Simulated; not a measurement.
**AlAs: equation of state with PBEsol**

The system is AlAs.

```
CELL_PARAMETERS angstrom
0.00000 2.83040 2.83040
2.83040 0.00000 2.83040
2.83040 2.83040 0.00000
ATOMIC_POSITIONS crystal
As 0.75000 0.75000 0.75000
Al 0.00000 0.00000 0.00000
```

```json
{
 "Program": "unnamed code",
 "Task": "equation of state",
 "Functional": "PBEsol",
 "Potentials or basis": "all-electron LAPW, scalar-relativistic",
 "Basis error allowed": "0.0005 eV/atom",
 "k mesh": "8 × 8 × 8",
 "Occupations": "fermi-dirac, width 0.05 eV",
 "Spin": "no spin polarisation"
}
```

```json
{
  "Equilibrium volume": "22.84 Å³/atom",
  "Bulk modulus": "72 GPa",
  "Pressure derivative of the bulk modulus": "4.3"
}
```

Energy against volume, from the lowest point:
```csv
volume (Å³/atom),energy (meV/atom)
21.314,25.43
21.768,11.94
22.221,3.64
22.675,0.00
23.128,0.57
23.582,4.93
24.035,12.70
```

All runs of the series together: 89 s on 1 thread of Arm Neoverse V1, on a shared host.

Zero-point motion and thermal expansion aren't in these numbers.
